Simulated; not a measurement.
# ZrS (Fm-3m): settings compared, part 3 of 3

The steps go on from the part before.

### Step 4. Relaxation of cell and atoms, revPBE+D3(BJ)

input.yaml

```yaml
crystal:
  lattice:
    - [0.0, 2.625, 2.625]
    - [2.625, 0.0, 2.625]
    - [2.625, 2.625, 0.0]
  atoms:
    - { symbol: Zr, position: [0.0, 0.0, 0.0] }
    - { symbol: S, position: [0.5, 0.5, 0.5] }
kpoints:
  mp_grid: { grid: [9, 9, 9] }
scf:
  occupations: { method: fermi_dirac, width: 0.05 }
hamiltonian:
  xc: revpbe
  dispersion: d3bj
  pseudopotentials: { kind: all_electron, lapw: { basis_error: 0.001 } }
output:
  forces: true
  stress: true
relax:
  f_tol: 0.005
  max_steps: 60
  cell: {}
```

Potentials or basis: all-electron LAPW, scalar-relativistic.

Launch:

```
> dft run input.yaml --threads 1 --pin off --max-ram 3072MiB --backend cpu --events-out ev --progress --plain --runs-dir out
```

Log:

```text
Warning: RAYON_NUM_THREADS=1 ignored (pool sized by the plan → 1); use --threads N
The last accepted step is kept in <dir> (removed where the run ends without a failure and the disk answers)
LAPW: plane waves up to 7.669 Å⁻¹, error target 1.0e-3 eV per atom; small_component_spin mean_spin; S in spheres of 1.148 Å, 14 of its electrons in bands, Dirac shells []; Zr in spheres of 1.398 Å, 28 of its electrons in bands, Dirac shells [] (how accurate: hamiltonian.pseudopotentials.lapw.basis_error, Limitations)
Engine: dft, aarch64-unknown-linux-gnu
Pseudopotentials: kind: all_electron
Pseudopotential: Zr, LAPW, valence charge 28, lapw/all_electron/scalar/gaussian/Zr, Koelling and Harmon's equation, gaussian nucleus
Pseudopotential: S, LAPW, valence charge 14, lapw/all_electron/scalar/gaussian/S, Koelling and Harmon's equation, gaussian nucleus
Functional definition: revPBE
  parameter kappa = 1.245
  parameter beta = 0.06672455060314922
  exchange = pbe_x(kappa = kappa, mu = beta*pi^2/3)
  correlation = pbe_c(beta = beta)
Crystal: 2 atoms, lattice volume = 36.176 Å³
Basis set: ecut = 224.1036978162846 eV, 283 PW (Γ), exchange–correlation at level 2
Bands: 26, of which v1, the nominal top of the filled ones, is band 21 counted from 1 (20 counted from 0)
Symmetry: 48 space group operations
Space group: Fm-3m (ITA 225), of the structure as read, at distance tolerance 3.3e-5 Å
k-points: 35 of 729
Non-local potential: Zr, projectors of the file, none
Non-local potential: S, projectors of the file, none
Initial density: superposition of atomic densities (chi_scale 0.1, normalization cell, long waves kept (reshape's long-wave potential 0.00 eV rms))
Initial wavefunctions: plane waves of lowest kinetic energy (no species holds an atomic orbital)
Functional: x = revpbe(κ = 1.245, μ = 0.2195149727645171), c = pbe(β = 0.06672455060314922)
iter 1 solved again at ethr=1.06e-3 eV; its pass at ethr=1.00e-1 eV (dr2=4.46e-1 eV) is discarded
SCF iter   1: F=—  HF=-108801.821521 eV  |F-HF|=—  |Δ(HF+E_count)|=         —  Δρ=2.60e-2  dr2=4.47e-1  ethr=1.06e-3  ⟨swp⟩=2.0  Hψ=5799  notcnv=0
preconditioner: auto → Kerker (q_TF=auto, 2.797 Å⁻¹)  [metal: Δε(μ)=0.118 eV  Ē_g=9.664 eV  σ=0.050 eV  W_gap=0.48  n_scr=14 (ndim 8)  ℏωp=19.5 eV  f_vac=0.000  D(μ)=1.43/eV (n_scr^D=14)]
SCF iter   2: F=—  HF=-108801.689752 eV  |F-HF|=—  |Δ(HF+E_count)|=   1.32e-1  Δρ=1.33e-2  dr2=1.18e-1  ethr=1.06e-3  ⟨swp⟩=2.0  Hψ=2890  notcnv=0
SCF iter   3: F=—  HF=-108801.681303 eV  |F-HF|=—  |Δ(HF+E_count)|=   8.45e-3  Δρ=8.09e-3  dr2=4.50e-2  ethr=2.81e-4  ⟨swp⟩=2.0  Hψ=2697  notcnv=0
iter 4 solved again at ethr=1.37e-6 eV; its pass at ethr=1.07e-4 eV (dr2=5.76e-4 eV) is discarded
SCF iter   4: F=—  HF=-108801.680252 eV  |F-HF|=—  |Δ(HF+E_count)|=         —  Δρ=1.57e-3  dr2=5.77e-4  ethr=1.37e-6  ⟨swp⟩=2.0  Hψ=4684  notcnv=0
the basis was enlarged: its passes take 240.8 KiB over the memory plan, 1 of 1 planned eigensolver slots
SCF iter   5: F=—  HF=-108801.679405 eV  |F-HF|=—  |Δ(HF+E_count)|=   8.47e-4  Δρ=4.29e-4  dr2=3.84e-5  ethr=1.37e-6  ⟨swp⟩=2.9  Hψ=2796  notcnv=0
SCF iter   6: F=—  HF=-108801.679423 eV  |F-HF|=—  |Δ(HF+E_count)|=   1.86e-5  Δρ=1.57e-4  dr2=1.25e-5  ethr=9.15e-8  ⟨swp⟩=2.9  Hψ=2801  notcnv=0
SCF iter   7: F=—  HF=-108801.679424 eV  |F-HF|=—  |Δ(HF+E_count)|=   6.39e-7  Δρ=5.46e-5  dr2=1.00e-6  ethr=2.97e-8  ⟨swp⟩=2.1  Hψ=2744  notcnv=0
SCF iter   8: F=-108801.679423 eV  HF=-108801.679423 eV  |F-HF|=3.86e-8  |Δ(HF+E_count)|=   3.35e-7  Δρ=1.51e-5  dr2=9.98e-8  ethr=2.39e-9  ⟨swp⟩=3.0  Hψ=2803  notcnv=0
SCF 1 converged in 8 iterations: F = -108801.679423 eV  dr2 = 9.98e-8
relax step   1: F+E_penalty+E_count = -108801.67942338 eV  Δ(F+E_penalty+E_count) = +0.000e0 eV  max|allowed force component| = 1.611e-30 eV/Å  Δτ_max = 0.0000 Å  P = -8.651 GPa  Ω = 36.176 Å³  (8 SCF iters, accepted)
Crystal: 2 atoms, lattice volume = 32.484 Å³
Basis set: ecut = 240.77456491124346 eV, 283 PW (Γ), exchange–correlation at level 2
Initial density: handed on by an earlier stage of this run
Initial wavefunctions: those handed on with the density
[... 9 lines left out ...]
relax step   2: F+E_penalty+E_count = -108801.71915830 eV  Δ(F+E_penalty+E_count) = -3.973e-2 eV  max|allowed force component| = 9.080e-31 eV/Å  Δτ_max = 0.0000 Å  P = +6.729 GPa  Ω = 32.484 Å³  (5 SCF iters, accepted)
Crystal: 2 atoms, lattice volume = 34.002 Å³
Basis set: ecut = 233.55453053272058 eV, 283 PW (Γ), exchange–correlation at level 2
iter 1 solved again at ethr=3.53e-7 eV; its pass at ethr=1.00e-1 eV (dr2=1.48e-4 eV) is discarded
SCF iter   1: F=—  HF=-108801.746229 eV  |F-HF|=—  |Δ(HF+E_count)|=         —  Δρ=5.86e-4  dr2=1.50e-4  ethr=3.53e-7  ⟨swp⟩=4.3  Hψ=4944  notcnv=0
preconditioner: auto → none  [insulator: Δε(μ)=0.128 eV  Ē_g=9.695 eV  σ=0.050 eV  W_gap=0.52  n_scr=14 (ndim 8)  ℏωp=20.1 eV  f_vac=0.000  D(μ)=1.28/eV (n_scr^D=14)  ε∞_Penn≈5.3]
iter 2 solved again at ethr=3.41e-8 eV; its pass at ethr=3.53e-7 eV (dr2=1.43e-5 eV) is discarded
SCF iter   2: F=—  HF=-108801.746169 eV  |F-HF|=—  |Δ(HF+E_count)|=   5.98e-5  Δρ=1.98e-4  dr2=1.44e-5  ethr=3.41e-8  ⟨swp⟩=2.0  Hψ=4571  notcnv=0
[... 6 lines left out ...]
Basis set: ecut = 234.29380003003953 eV, 283 PW (Γ), exchange–correlation at level 2
iter 1 solved again at ethr=2.07e-8 eV; its pass at ethr=1.00e-1 eV (dr2=8.71e-6 eV) is discarded
SCF iter   1: F=—  HF=-108801.746541 eV  |F-HF|=—  |Δ(HF+E_count)|=         —  Δρ=6.34e-5  dr2=1.82e-6  ethr=2.07e-8  ⟨swp⟩=4.9  Hψ=4827  notcnv=0
preconditioner: auto → none  [insulator: Δε(μ)=0.129 eV  Ē_g=9.718 eV  σ=0.050 eV  W_gap=0.53  n_scr=14 (ndim 8)  ℏωp=20.2 eV  f_vac=0.000  D(μ)=1.27/eV (n_scr^D=14)  ε∞_Penn≈5.3]
iter 2 solved again at ethr=3.81e-10 eV; its pass at ethr=4.34e-9 eV (dr2=1.60e-7 eV) is discarded
SCF iter   2: F=—  HF=-108801.746543 eV  |F-HF|=—  |Δ(HF+E_count)|=   2.47e-6  Δρ=2.03e-5  dr2=1.60e-7  ethr=3.81e-10  ⟨swp⟩=2.0  Hψ=4560  notcnv=0
SCF iter   3: F=-108801.746543 eV  HF=-108801.746543 eV  |F-HF|=7.68e-9  |Δ(HF+E_count)|=   4.78e-8  Δρ=1.28e-5  dr2=6.02e-8  ethr=3.81e-10  ⟨swp⟩=2.7  Hψ=2764  notcnv=0
SCF 4 converged in 3 iterations: F = -108801.746543 eV  dr2 = 6.02e-8
relax step   4: F+E_penalty+E_count = -108801.74654293 eV  Δ(F+E_penalty+E_count) = -3.722e-4 eV  max|allowed force component| = 1.381e-30 eV/Å  Δτ_max = 0.0000 Å  P = -0.017 GPa  Ω = 33.842 Å³  (3 SCF iters, accepted)
iter 1 solved again at ethr=1.40e-10 eV; its pass at ethr=1.00e-1 eV (dr2=5.90e-8 eV) is discarded
SCF iter   1: F=—  HF=-108801.746539 eV  |F-HF|=—  |Δ(HF+E_count)|=         —  Δρ=1.29e-5  dr2=6.10e-8  ethr=1.40e-10  ⟨swp⟩=3.2  Hψ=4657  notcnv=0
preconditioner: auto → none  [insulator: Δε(μ)=0.129 eV  Ē_g=9.719 eV  σ=0.050 eV  W_gap=0.53  n_scr=14 (ndim 8)  ℏωp=20.2 eV  f_vac=0.000  D(μ)=1.27/eV (n_scr^D=14)  ε∞_Penn≈5.3]
iter 2 solved again at ethr=1.31e-11 eV; its pass at ethr=1.40e-10 eV (dr2=5.48e-9 eV) is discarded
SCF iter   2: F=-108801.746542 eV  HF=-108801.746542 eV  |F-HF|=5.01e-9  |Δ(HF+E_count)|=   3.21e-6  Δρ=4.72e-6  dr2=5.49e-9  ethr=1.31e-11  ⟨swp⟩=2.0  Hψ=4825  notcnv=0
SCF 5 converged in 2 iterations: F = -108801.746542 eV  dr2 = 5.49e-9
relax step   5: F+E_penalty+E_count = -108801.74654226 eV  Δ(F+E_penalty+E_count) = +6.769e-7 eV  max|allowed force component| = 1.512e-30 eV/Å  Δτ_max = 0.0000 Å  P = -0.017 GPa  Ω = 33.842 Å³  stress off target by 1.70e-2 GPa  SCF on the basis re-selected at this cell (its energy is not comparable with the rows above)  (2 SCF iters)
basis re-selected at this cell: Δ(F+E_penalty+E_count) = +6.769e-7 eV, ΔP = -0.000 GPa vs the last step (what re-selecting the basis moved, after the strain that the cell walked since its last selection, with what the two solves' SCF thresholds leave and, on support functions, any second-order correction that the steps lacked; it is no measure of the basis error at this ecutwfc). This SCF's stress stands 1.70e-2 GPa from its target on what of the cell is left free (relax.cell.stress_tol is 5.00e-2 GPa) and its largest allowed force component is 1.51e-30 eV/Å (relax.f_tol is 5.00e-3 eV/Å): within both
SCF converged after 2 iterations
Free energy (F): -108801.746542 eV
Harris-Foulkes:  -108801.746542 eV  (|F-HF|=5.01e-9)
Internal energy: -108801.735873 eV  (E = F + TS)
E sigma→0 (E₀):  -108801.741208 eV
Entropy (-TS):   -0.010669 eV (-5.334 meV/atom)
Fermi energy:    17.448300 eV
--- Per-component energies (eV) ---
  E_band       = -4504.650039
  E_kinetic    = 112075.362391
  E_xc         = -3820.402206
  E_electrostatic = -217054.689569  (all electrons and nuclei)
  E_disp       = -2.006489  (pairwise vdW)
  E_smearing   = -0.010669  (= −TS)
  E_closure    = 0.000000  (closes the sum)
  E_atoms      = -108786.350410  (free atoms, spherical and without spin; not in F)
  Σ components = -108801.746542   (vs F -108801.746542, Δ=0.00e0)
  Basis errors (estimates in eV, not in F): energy 3.7e-4 per atom: plane waves 3.3e-4 (1.9e-4 summed), levels above the bands 4.2e-25, relativity 2.3e-8, radial functions 3.8e-5, core shells 1.3e-6; eigenvalues (radial functions only) 1.2e-6; not estimated: angular momenta, meshes, grids; target (lapw.basis_error) 1.0e-3; muffin-tin radii S 1.123 Å, Zr 1.368 Å
--- Forces (eV/Å), atoms counted from 1 ---
  atom   1  Zr    -0.00000000     0.00000000     0.00000000
  atom   2  S     -0.00000000    -0.00000000    -0.00000000
  max |Σ_I F_I| component: 2.10e-30 eV/Å
--- Stress (GPa, compression-positive) ---
       -0.017038      -0.000000      -0.000000
       -0.000000      -0.017038      -0.000000
       -0.000000      -0.000000      -0.017038
  P = ⅓ Tr σ = -0.0170 GPa (-0.170 kbar)
--- Relaxed structure (4 steps of the walk, 4 accepted, 1 SCFs on fresh bases) ---
  F+E_penalty+E_count = -108801.74654226 eV   max|allowed force component| = 1.512e-30 eV/Å   (the final SCF, on the basis selected at the relaxed cell)
  cell:  # Å, volume = 33.8416 Å³
    - [8.725824042810577e-34, 2.567281084215845, 2.567281084215845]
    - [2.5672810842158444, 4.902894650324452e-34, 2.567281084215845]
    - [2.5672810842158444, 2.567281084215845, 2.801053123231901e-34]
  atoms:
    - { symbol: Zr, position: [-1.3756642459908268e-35, 2.904180074869571e-35, 1.375664245990805e-35] }
    - { symbol: S, position: [0.5, 0.49999999999999994, 0.5] }
```

Wall time 20 s (1 thread of Arm Neoverse V1, shared host); peak memory 0.29 GiB.

Results:

```
Free energy                            : -108801.7465 eV
Relaxed volume                         : 16.92 Å³/atom
Relaxed cell                           : a = 3.631 Å, b = 3.631 Å, c = 3.631 Å, α = 60.00°, β = 60.00°, γ = 60.00°
Space group after relaxing (to 0.05 Å) : Fm-3m (No. 225)
Energy gained by relaxing              : 33.6 meV/atom
Ionic steps                            : 5
Pressure after relaxing                : 0.0 GPa
```

Step by step:
| step | energy change (eV) | largest force (eV/Å) | volume (Å³) |
| --- | --- | --- | --- |
| 1 | 0.0000 | 0.0000 | 36.18 |
| 2 | -0.0397 | 0.0000 | 32.48 |
| 3 | -0.0667 | 0.0000 | 34.00 |
| 4 | -0.0671 | 0.0000 | 33.84 |
| 5 | -0.0671 | 0.0000 | 33.84 |

Final structure:
```xyz
2
Lattice="0.0000 2.5673 2.5673 2.5673 0.0000 2.5673 2.5673 2.5673 0.0000" Properties=species:S:1:pos:R:3 pbc="T T T"
Zr    0.0000    0.0000    0.0000
S     2.5673    2.5673    2.5673
```

### Step 5. Relaxation of cell and atoms, RPBE

Changes to input.yaml since step 4:

```diff
@@ -13,4 +13,3 @@
 hamiltonian:
-  xc: revpbe
-  dispersion: d3bj
+  xc: rpbe
   pseudopotentials: { kind: all_electron, lapw: { basis_error: 0.001 } }
```

Launch:

```
> dft run input.yaml --threads 1 --pin off --max-ram 3072MiB --backend cpu --events-out ev --progress --plain --runs-dir out
```

Run time: 16 s. Hardware: 1 thread of Arm Neoverse V1, shared host; peak memory 0.28 GiB.

The run converged. Its results:

* Free energy: -108802.7208 eV
* Relaxed volume: 18.21 Å³/atom
* Relaxed cell: a = 3.721 Å, b = 3.721 Å, c = 3.721 Å, α = 60.00°, β = 60.00°, γ = 60.00°
* Space group after relaxing (to 0.05 Å): Fm-3m (No. 225)
* Energy gained by relaxing: 0.3 meV/atom
* Ionic steps: 4
* Pressure after relaxing: 0.0 GPa

Step by step:
```tsv
step	energy change (eV)	largest force (eV/Å)	volume (Å³)
1	0.0000	0.0000	36.18
2	-0.0005	0.0000	36.57
3	-0.0007	0.0000	36.43
4	-0.0007	0.0000	36.43
```

Final structure:
```
CELL_PARAMETERS angstrom
0.00000 2.63113 2.63113
2.63113 0.00000 2.63113
2.63113 2.63113 0.00000
ATOMIC_POSITIONS crystal
Zr 0.00000 0.00000 0.00000
S 0.50000 0.50000 0.50000
```

RPBE and its kin give volumes clearly too large for solids. Zero-point motion and thermal expansion aren't in these numbers.

### Step 6. Single point, PBE

input.yaml

```yaml
crystal:
  lattice:
    - [0.0, 2.625, 2.625]
    - [2.625, 0.0, 2.625]
    - [2.625, 2.625, 0.0]
  atoms:
    - { symbol: Zr, position: [0.0, 0.0, 0.0] }
    - { symbol: S, position: [0.5, 0.5, 0.5] }
kpoints:
  mp_grid: { grid: [5, 5, 5] }
scf:
  occupations: { method: fermi_dirac, width: 0.04 }
hamiltonian:
  xc: pbe
  pseudopotentials: { kind: all_electron, lapw: { basis_error: 0.002 } }
output:
  forces: true
  stress: true
  eigenvalues: true
```

Potentials or basis: all-electron LAPW, scalar-relativistic.

Launch:

```
> dft run input.yaml --threads 1 --pin off --max-ram 3072MiB --backend cpu --events-out ev --progress --plain --runs-dir out
```

Wall time 2.2 s (1 thread of Arm Neoverse V1, shared host); peak memory 0.22 GiB.

Results (log left out):

```yaml
Free_energy: -108792.6217 eV
Pressure: -2.1 GPa
Band_gap_on_the_k_mesh: none (metal or under the smearing width)
```

Levels at points of the mesh, in eV from the Fermi level:
```tsv
k point	band 19	band 20	band 21	band 22	band 23	band 24
(0.00, 0.00, 0.00)	-3.69	-3.69	-1.47	-1.47	-1.47	-0.80
```

Caveat: the k mesh is coarse (spacing up to 0.41 Å⁻¹), so the values aren't converged; the k mesh is thin for a metal, which can move the energy by tens of meV per atom.

### Step 7. The runs side by side

```csv
task,level,cell,k mesh,cutoff (eV),smearing,basis error allowed,mesh quality,pressure (GPa),relaxed volume (Å³/atom)
relaxation of cell and atoms,RPBE+D4,relaxed,9 × 9 × 9,-,fermi-dirac 0.05 eV,0.001 eV/atom,not flagged,0.0,17.34
relaxation of cell and atoms,PBEsol+D3(BJ),relaxed,9 × 9 × 9,-,fermi-dirac 0.05 eV,0.001 eV/atom,not flagged,0.0,16.68
relaxation of cell and atoms,revPBE+D3(BJ),relaxed,9 × 9 × 9,-,fermi-dirac 0.05 eV,0.001 eV/atom,not flagged,0.0,16.92
relaxation of cell and atoms,RPBE,relaxed,9 × 9 × 9,-,fermi-dirac 0.05 eV,0.001 eV/atom,not flagged,0.0,18.21
single point,PBE,as given,5 × 5 × 5,195,fermi-dirac 0.04 eV,0.002 eV/atom,coarse,-2.1,-
```

Alike in all rows: potentials or basis all-electron LAPW, scalar-relativistic; no spin polarisation.

Caveats: some runs use coarse meshes; the k mesh is thin for a metal, which can move the energy by tens of meV per atom (some runs).

Compare energies only between runs with the same functional and basis.
